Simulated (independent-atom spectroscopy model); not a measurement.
# KZnP: neutron scattering length density

Material: KZnP, density 3.062 g/cm³ (from a cell in the Crystallography Open Database). Computed from tabulated neutron scattering lengths and cross sections; absorption goes as the wavelength, and magnetic scattering is left out.

Wavelength 4 Å.

```
Scattering length density                                : 1.97 × 10⁻⁶ Å⁻²
Critical q                                               : 0.00995 Å⁻¹
Absorption coefficient                                   : 0.102 cm⁻¹
Incoherent coefficient                                   : 0.00479 cm⁻¹
N × coherent cross section (no crystal structure)        : 0.123 cm⁻¹
1/e length, absorption and incoherent                    : 93.3 mm
X-ray scattering length density at Cu Kα (rₑNΣf₁, Henke) : 24.2 × 10⁻⁶ Å⁻²
```
